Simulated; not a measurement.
**RbCl (Pm-3m): from strained cells to moduli**

```yaml
crystal:
  lattice:
    - [3.88639, 0.00000, 0.00000]
    - [0.00000, 3.88639, 0.00000]
    - [0.00000, 0.00000, 3.88639]
  atoms:
    - { symbol: Rb, position: [0.00000, 0.00000, 0.00000] }
    - { symbol: Cl, position: [0.50000, 0.50000, 0.50000] }
```

Unless marked otherwise, the numbers come from PBEsol, all-electron LAPW, scalar-relativistic. k mesh 6×6×6, fixed occupations, basis error target 0.5 meV/atom. The cell was relaxed by PAW under this functional, which moved its volume by +12 % from the database entry's.

The cell is cubic and carries a residual pressure of 0.01 GPa at this level. Each strain component that symmetry leaves independent is applied at ±0.008 and ±0.016, the ions relax wherever a strain frees them, and the stress (tension positive, GPa) is read. Shears are engineering strains, γ = 2ε.

```csv
strain,size,σxx,σyy,σzz,σyz,σxz,σxy
xx,-0.016,-0.7489,-0.1491,-0.1491,0.0000,0.0000,0.0000
xx,-0.008,-0.3732,-0.0772,-0.0772,0.0000,0.0000,0.0000
xx,+0.008,0.3391,0.0502,0.0502,0.0000,0.0000,0.0000
xx,+0.016,0.6773,0.1061,0.1061,0.0000,0.0000,0.0000
yz,-0.016,-0.0204,-0.0191,-0.0191,-0.1359,0.0000,0.0000
yz,-0.008,-0.0132,-0.0129,-0.0129,-0.0679,0.0000,0.0000
yz,+0.008,-0.0132,-0.0129,-0.0129,0.0679,0.0000,0.0000
yz,+0.016,-0.0204,-0.0191,-0.0191,0.1359,0.0000,0.0000
```

The slope is [8(σ(+δ) − σ(−δ)) − (σ(+2δ) − σ(−2δ))]/(12δ), and the program imposes the crystal's symmetry on the matrix.

**Question.** What are the independent elastic constants?

**Answer.** C11 = 44.5, C12 = 8.0, C44 = 8.5 GPa.

**Question.** Do they meet the Born conditions?

**Answer.** C11 − C12 = 36.5, C11 + 2C12 = 60.4 and C44 = 8.5 GPa must all be positive, so the crystal is elastically stable; that says nothing yet of its phonons.

**Question.** What moduli does a random aggregate of grains have?

**Answer.** B = (C11 + 2C12)/3 = 20.1 GPa. G_V = (C11 − C12 + 3C44)/5 = 12.4 and G_R = 5(C11 − C12)C44/(4C44 + 3(C11 − C12)) = 10.8, so G_H = 11.6 GPa. Then E = 9BG/(3B + G) = 29.2 GPa, ν = (3B − 2G)/(6B + 2G) = 0.258 and B/G = 1.74, on the brittle side of Pugh's 1.75 (a rule of thumb, made for metals; it doesn't predict ductility here).

**Question.** With the density of 3.421 g/cm³, how fast does sound travel, and what Debye temperature follows?

**Answer.** 

| direction | slow (m/s) | middle (m/s) | fast (m/s) |
| --- | --- | --- | --- |
| [100] | 1575 | 1575 | 3607 |
| [110] | 1575 | 2311 | 3186 |
| [111] | 2095 | 2095 | 3032 |

The mean of v⁻³ over directions and branches gives v_m = 2017 m/s and θ_D = (ħ/k_B) v_m (6π²n)^(1/3) = 195 K, n being atoms per volume. Young's modulus spans 22 to 42 GPa over directions, and the universal anisotropy index is 0.74.

**Question.** How far do the constants move if PAW replaces LAPW in the same cell?

**Answer.** 

```tsv
constant	LAPW (GPa)	PAW (GPa)	difference
C11	44.5	44.5	0.0
C12	8.0	8.0	0.0
C44	8.5	8.5	0.0
```

Known limits: the frozen-core PAW files of the compared runs were fitted under PBE, their cores solved anew for this functional.

Cost: of two timed runs behind this (PBEsol elastic-constant; inputs of 2 atoms), the shorter needed 10 s of wall time and the longer 45 s, on one thread of Intel Xeon Platinum 8488C (Sapphire Rapids). Launch command: `dft run input.yaml --threads 1 --pin off --max-ram 2048MiB --backend cpu --events-out ev --progress --plain --runs-dir out`. The hosts were shared, and the program was a development build.
